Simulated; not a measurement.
# CuO (P1): relaxation of cell and atoms with r2SCAN

Aim: the relaxation of cell and atoms of CuO with r2SCAN.

Program: an electronic-structure code. These are calculated values, not measurements. Logs are shortened: lines on timing, memory, paths and dates and some standing lists are left out, and cuts for length are marked.

## 1. The cell of the first run

The typed cell holds 4 atoms: a = 2.988 Å, b = 2.816 Å, c = 5.493 Å, α = 74.89°, β = 74.25°, γ = 66.24°.

The cell comes from a database or a generator and needn't be the stable form of this composition.

## 2. Relaxation of cell and atoms, r2SCAN, target pressure 2 GPa, at which the enthalpy is minimised

The input, input.yaml:

```yaml
crystal:
  lattice:
    - [0.18960382, -2.17228837, -2.0431441]
    - [-2.01972352, 0.10629521, -1.95983549]
    - [2.38320037, 2.28583939, -4.38944304]
  atoms:
    - { symbol: Cu, position: [0.45623224, 0.53068563, 0.48541174] }
    - { symbol: Cu, position: [0.97428428, 0.98586739, 0.0243612] }
    - { symbol: O, position: [0.80166267, 0.74472112, 0.73928024] }
    - { symbol: O, position: [0.26782081, 0.23872587, 0.25094681] }
hamiltonian:
  xc: r2scan
  pseudopotentials: { kind: paw }
kpoints:
  mp_grid: { grid: [10, 10, 5] }
scf:
  occupations: { method: fermi_dirac, width: 0.05 }
output:
  forces: true
  stress: true
  eigenvalues: true
relax:
  f_tol: 0.01
  max_steps: 40
  cell: { stress_tol: 0.05, p_target: 2.0 }
```

Potentials or basis: built-in PAW.

Launch:

```sh
dft run input.yaml --threads 2 --pin off --max-ram 5632MiB --backend cpu --events-out ev --progress --plain --runs-dir out
```

The program printed:

```text
Warning: RAYON_NUM_THREADS=2 ignored (pool sized by the plan → 2); use --threads N
Engine: dft, x86_64-unknown-linux-gnu
Pseudopotentials: kind: paw
Pseudopotential: Cu, paw, valence charge 19, recommended cutoff 500 eV (meta_gga), Cu.paw
Pseudopotential: O, paw, valence charge 6, recommended cutoff 500 eV (meta_gga), O.paw
Functional definition: r2SCAN
  parameter k0 = 0.174
  parameter k1 = 0.065
  parameter a1 = 4.9479
  exchange = r2scan_x(k0 = k0, k1 = k1, a1 = a1)
  correlation = r2scan_c
Crystal: 4 atoms, lattice volume = 40.116 Å³
Basis set: ecut = 500 eV, 1011 PW (Γ), exchange–correlation on 96×96×180 points (64 copies of the dense FFT grid, shifted against one another)
Bands: 30, of which v1, the nominal top of the filled ones, is band 25 counted from 1 (24 counted from 0)
Symmetry: 1 space group operations
Space group: P1 (ITA 1), of the structure as read, at distance tolerance 3.4e-5 Å
k-points: 252 of 500 (time reversal used)
Non-local potential: Cu, projectors of the file, l = 0: 3, l = 1: 2, l = 2: 3, l = 3: 1
Non-local potential: O, projectors of the file, l = 0: 2, l = 1: 2, l = 2: 1
PAW form: soft (Blöchl's): semilocal exchange-correlation on the pseudo side does not see the compensation charge
PAW frozen core: Cu, regenerated for the run's functional (the file was generated under x = pbe(κ = 0.804, μ = 0.2195149727645171), c = pbe(β = 0.06672455060314922))
PAW frozen core: O, regenerated for the run's functional (the file was generated under x = pbe(κ = 0.804, μ = 0.2195149727645171), c = pbe(β = 0.06672455060314922))
PAW one-centre angular grid: Cu, 590 points (default); XC on 160 Gauss nodes
PAW one-centre angular grid: O, 302 points (default); XC on 160 Gauss nodes
Initial density: superposition of atomic densities (neutral atoms: chi_scale 0, normalization atom), corrected by the library's trained network
Initial wavefunctions: pseudopotential atomic-orbital guess
Functional: x = r2scan, c = r2scan; τ floored in thin density (d = 2e-4 eV/Å³)
SCF iter   1: F=—  HF=-14396.110835 eV  |F-HF|=—  |Δ(HF+E_count)|=         —  Δρ=2.44e-2  dr2=1.22e-1  dr2_τ=6.28e-2  ethr=1.77e-3  ⟨swp⟩=5.3  Hψ=25645  notcnv=0
preconditioner: auto → Kerker (q_TF=auto, 2.830 Å⁻¹)  [metal: Δε(μ)=0.013 eV  Ē_g=11.838 eV  σ=0.050 eV  W_gap=0.06  n_scr=18 (ndim 8)  ℏωp=34.2 eV  f_vac=0.002  D(μ)=3.50/eV (n_scr^D=40)]
SCF iter   2: F=—  HF=-14396.119382 eV  |F-HF|=—  |Δ(HF+E_count)|=   8.55e-3  Δρ=9.22e-3  dr2=3.43e-2  dr2_τ=2.27e-3  ethr=2.43e-4  ⟨swp⟩=2.4  Hψ=15354  notcnv=0
SCF iter   3: F=—  HF=-14396.112968 eV  |F-HF|=—  |Δ(HF+E_count)|=   6.41e-3  Δρ=9.50e-3  dr2=1.96e-2  dr2_τ=1.40e-3  ethr=6.87e-5  ⟨swp⟩=2.5  Hψ=13682  notcnv=0
[... 343 lines left out ...]
relax step  24: F+E_penalty+E_count = -14397.29080067 eV  Δ(F+E_penalty+E_count) = -9.058e-5 eV  max|allowed force component| = 8.740e-4 eV/Å  Δτ_max = 0.0000 Å  P = +1.985 GPa  Ω = 42.399 Å³  stress off target by 3.65e-2 GPa  SCF on the basis re-selected at this cell (its energy is not comparable with the rows above)  (7 SCF iters)
basis re-selected at this cell: Δ(F+E_penalty+E_count) = -9.058e-5 eV, ΔP = +0.001 GPa vs the last step (what re-selecting the basis moved, of the pressure what is left beyond the Pulay correction that the steps carried, after the strain that the cell walked since its last selection, with what the two solves' SCF thresholds leave and, on support functions, any second-order correction that the steps lacked; it is no measure of the basis error at this ecutwfc). This SCF's stress stands 3.65e-2 GPa from its target on what of the cell is left free (relax.cell.stress_tol is 5.00e-2 GPa) and its largest allowed force component is 8.74e-4 eV/Å (relax.f_tol is 1.00e-2 eV/Å): within both
SCF converged after 7 iterations
Free energy (F): -14397.290801 eV
Harris-Foulkes:  -14397.290801 eV  (|F-HF|=7.28e-12)
Internal energy: -14397.271425 eV  (E = F + TS)
E sigma→0 (E₀):  -14397.281113 eV
Entropy (-TS):   -0.019376 eV (-4.844 meV/atom)
Fermi energy:    11.526891 eV
--- Per-component energies (eV) ---
  E_band       = -959.282543
  E_kinetic    = 944.870451
  E_local      = -10010.211914  (includes V_loc(G=0)·N_el)
  E_nonlocal   = 885.356899
  E_hartree    = 4345.759766
  E_xc         = -312.042924
  E_vxc        = -456.221917  (∫ρ·V_xc dr)
  E_paw        = -3670.671559  (= ΣΔE_a)
  E_vpaw       = -1045.103110  (= ΣTr[D̂ρ^β])
  E_aug_tail   = 0.002309  (compensation charges beyond the density's cutoff)
  E_vtau       = 30.505295  (kinetic-family band-sum trace: ∫τ·v_τ [+ j·A + Jᵃ·Aᵃ] dr)
  E_ewald      = -6579.668355
  E_core_change = -0.666098  (= ΣΔE_core)
  E_smearing   = -0.019376  (= −TS)
  E_closure    = 0.000000  (closes the sum)
  Σ components = -14397.290801   (vs F -14397.290801, Δ=0.00e0)
--- Forces (eV/Å), atoms counted from 1 ---
  atom   1  Cu    -0.00005174    -0.00003081    -0.00005217
  atom   2  Cu    -0.00002123     0.00006685    -0.00001299
  atom   3  O     -0.00027438    -0.00087400    -0.00041422
  atom   4  O      0.00034736     0.00083795     0.00047937
  max |Σ_I F_I| component: 3.82e-9 eV/Å
--- Stress (GPa, compression-positive) ---
        1.988946       0.000542       0.002201
        0.000546       1.979028       0.018560
        0.002197       0.018560       1.985668
  P = ⅓ Tr σ = 1.9845 GPa (19.845 kbar)
--- Band table (eV; the first three rows and the last of 252) ---
  k-point 0: bands = ["-105.2905", "-105.2849", "-61.2236", "-61.2174", "-61.1937", "-61.1844", "-60.9130", "-60.9092", "-9.8746", "-8.5293", "2.6898", "5.5804", "5.5877", "7.3853", "7.6465", "7.6493", "7.8248", "8.0778", "8.5261", "8.8025", "8.8047", "8.8070", "8.8956", "9.2214", "12.1987", "12.2082", "13.2817", "18.0919", "19.3760", "25.6206"]
  k-point 1: bands = ["-105.2905", "-105.2849", "-61.2236", "-61.2174", "-61.1932", "-61.1848", "-60.9130", "-60.9092", "-9.7658", "-8.6834", "3.0910", "5.6007", "5.6070", "7.0886", "7.4396", "7.4429", "7.5969", "7.8253", "8.7004", "8.8133", "8.8868", "9.1261", "9.1307", "9.1323", "12.0249", "12.0334", "13.7891", "17.1380", "20.6662", "25.7403"]
  k-point 2: bands = ["-105.2905", "-105.2849", "-61.2236", "-61.2174", "-61.1924", "-61.1857", "-60.9130", "-60.9092", "-9.4652", "-9.0553", "4.1743", "5.6374", "5.6407", "5.6538", "7.1988", "7.2029", "7.6826", "7.7940", "8.8007", "8.8358", "8.8642", "8.9434", "9.6136", "9.6171", "11.6864", "11.6906", "14.8288", "15.9566", "22.7277", "24.9118"]
  k-point 251: bands = ["-105.2898", "-105.2841", "-61.2324", "-61.2228", "-61.1913", "-61.1840", "-60.9253", "-60.9082", "-9.2115", "-8.3601", "3.7877", "3.9009", "5.2611", "5.8783", "6.7127", "7.1104", "8.0065", "8.5421", "8.5449", "8.7581", "8.8686", "9.2942", "9.6804", "9.6896", "11.7109", "12.0135", "15.4032", "17.9308", "18.7712", "23.2907"]
--- Relaxed structure (21 steps of the walk, 21 accepted, 3 SCFs on fresh bases) ---
  F+E_penalty+E_count = -14397.29080067 eV   max|allowed force component| = 8.740e-4 eV/Å   (the final SCF, on the basis selected at the relaxed cell)
  cell:  # Å, volume = 42.3992 Å³
    - [-0.0793238385081041, -2.8521055977733867, -2.8913765209772277]
    - [-1.5126191111728846, -0.4035821453484521, -2.414793425799577]
    - [2.0229004750328845, 2.1857140669967023, -5.064490661841695]
  atoms:
    - { symbol: Cu, position: [0.4999988022408473, 0.499996942712178, 0.5000002164115305] }
    - { symbol: Cu, position: [1.0000035734754447, 0.9999976772354195, -2.3119427827733574e-7] }
    - { symbol: O, position: [1.0002285778312472, 0.7498814671161715, 0.7500060601732244] }
    - { symbol: O, position: [-0.0002309535475379515, 0.25012392293623126, 0.24999394460952368] }
```

It took 14 min on 2 threads of Intel Xeon Platinum 8259CL at 2.50GHz (Skylake/Cascade Lake), shared host; peak memory 0.8 GiB.

What came out:

```yaml
Free_energy: -14397.2908 eV
Relaxed_volume: 10.60 Å³/atom
Relaxed_cell: a = 4.062 Å, b = 2.878 Å, c = 5.875 Å, α = 60.65°, β = 69.78°, γ = 45.09°
Space_group_after_relaxing_to_0.05_Å: P4_2/mmc (No. 131)
Energy_change_on_relaxing_the_enthalpy_is_what_falls: -295.2 meV/atom
Ionic_steps: 24
Pressure_after_relaxing: 2.0 GPa
Band_gap_on_the_k_mesh: none (metal or under the smearing width)
```

Step by step:
| step | energy change (eV) | largest force (eV/Å) | volume (Å³) |
| --- | --- | --- | --- |
| 1 | 0.0000 | 1.6543 | 40.12 |
| 2 | -0.4067 | 1.1309 | 37.98 |
| 3 | -0.6160 | 0.1873 | 36.44 |
| 4 | -0.6835 | 0.5017 | 36.34 |
| 5 | -0.7334 | 0.4061 | 37.14 |
| 6 | -0.8708 | 0.2867 | 37.70 |
| 7 | -0.9557 | 0.2375 | 38.91 |
| 8 | -1.0405 | 0.1200 | 39.36 |
| 9 | -1.0913 | 0.0524 | 40.53 |
| 10 | -1.0977 | 0.0135 | 40.68 |
| 11 | -1.1057 | 0.0067 | 41.05 |
| 12 | -1.1063 | 0.0014 | 41.08 |
| 13 | -1.1061 | 0.0007 | 41.07 |
| 14 | -1.1297 | 0.0031 | 41.07 |
| 15 | -1.1506 | 0.0064 | 41.61 |
| 16 | -1.1666 | 0.0266 | 42.01 |
| 17 | -1.1761 | 0.0434 | 42.48 |
| 18 | -1.1749 | 0.0015 | 42.28 |
| 19 | -1.1756 | 0.0006 | 42.34 |
| 20 | -1.1791 | 0.0006 | 42.34 |
| 21 | -1.1802 | 0.0006 | 42.38 |
| 22 | -1.1808 | 0.0013 | 42.41 |
| 23 | -1.1807 | 0.0010 | 42.40 |
| 24 | -1.1808 | 0.0010 | 42.40 |

Final structure:
```yaml
crystal:
  lattice:
    - [-0.07932, -2.85211, -2.89138]
    - [-1.51262, -0.40358, -2.41479]
    - [2.02290, 2.18571, -5.06449]
  atoms:
    - { symbol: Cu, position: [0.50000, 0.50000, 0.50000] }
    - { symbol: Cu, position: [0.00000, 0.00000, 0.00000] }
    - { symbol: O, position: [0.00023, 0.74988, 0.75001] }
    - { symbol: O, position: [0.99977, 0.25012, 0.24999] }
```

Levels at points of the mesh, in eV from the Fermi level:
```csv
k point,band 21,band 22,band 23,band 24,band 25,band 26,band 27,band 28,band 29,band 30
"(0.00, 0.00, 0.00)",-2.72,-2.72,-2.63,-2.31,0.67,0.68,1.75,6.56,7.85,14.09
"(0.00, -0.50, 0.00)",-2.25,-2.25,-1.65,-1.65,-0.46,-0.46,4.16,4.16,11.59,11.59
"(-0.50, 0.00, 0.00)",-2.65,-2.22,-1.81,-1.78,0.23,0.46,3.81,6.41,7.13,11.70
"(-0.50, -0.50, 0.00)",-2.78,-2.70,-2.33,-2.03,-0.15,0.68,4.51,6.39,8.85,9.71
```

Caveat: the plane-wave basis is chosen anew once the cell has moved, so the energies of steps on either side of that aren't comparable; the run has no spin polarisation; semilocal functionals often make such compounds metallic where correlation or magnetic order opens a gap, which also shifts bond lengths; the PAW data sets come from PBE, with cores solved anew for the run's functional, which leaves a small shift of forces and pressure.
